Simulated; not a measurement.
Theory: DFT PBE, scalar-relativistic, plane waves, PAW. Settings: cutoff 420 eV, Γ-centred meshes spaced at most about 0.3 Å⁻¹ (2π included), Gaussian smearing. No spin polarisation.

All energies are static (0 K, no zero-point motion).

Two forms of BiBr3 were relaxed alike.

A.

```
Bi Br
1.0
     7.80450    0.00000    0.00000
     0.00000    7.80450    0.00000
     0.00000    0.00000    5.99813
Bi Br
2 6
Direct
  0.50000 0.00000 0.03453
  0.00000 0.50000 0.96547
  0.82730 0.82730 0.00000
  0.67270 0.32730 0.00000
  0.50000 0.00000 0.47741
  0.17270 0.17270 0.00000
  0.32730 0.67270 0.00000
  0.00000 0.50000 0.52259
```

B.

```
Bi Br
1.0
     7.58350    0.00000    0.00000
    -3.79175    6.56750    0.00000
     0.00000    0.00000    3.87795
Bi Br
1 3
Direct
  0.00000 0.00000 0.71527
  0.28887 0.00000 0.24454
  0.00000 0.28887 0.24454
  0.71113 0.71113 0.24454
```

**Question.** Which form is favoured at zero pressure, and by what margin per atom?

**Answer.** B is lower, by 38 meV/atom. A has space group P42_12 (No. 90), 45.7 Å³/atom and a gap of 1.51 eV on its mesh; B has space group P31m (No. 157), 48.3 Å³/atom and a gap of 3.11 eV. Counting Br atoms around Bi (those within 1.25 times the shortest such distance or 1.15 times the sum of covalent radii, 1.27 where that leaves under three; a plus sign parts nearer from farther groups), A has Bi 1+4 and B has Bi 6. In A, around Bi lie 1 Br at 2.66 Å, 4 Br at 2.90 Å and 1 Br at 3.34 Å; Br on a site of symmetry 2 is surrounded by 2 Bi at 2.90 Å; Br on a site of symmetry 4 has 1 Bi at 2.66 Å and 1 Bi at 3.34 Å. In B, around Bi lie 6 Br at 2.85–3.00 Å; Br is surrounded by 2 Bi at 2.85–3.00 Å. Both come from invented guesses. The lowest form computed isn't among them: it has space group C2/m (No. 12), 43.4 Å³/atom, is reached from a cell as deposited in COD and lies 69 meV/atom below the best shown.

No dispersion correction is applied, so the spacing and binding between layers, chains or molecules are poorly described (P31m), and this can change margins and order among such cells. Spin–orbit coupling, which can matter for Bi, is left out. Kohn–Sham gaps at this level usually fall short of measured ones. The missing spin–orbit coupling can work the other way here. Cells relaxed within their symmetry can be saddle points. Some candidate types were left out of the draw beforehand, so a known form may be missing.
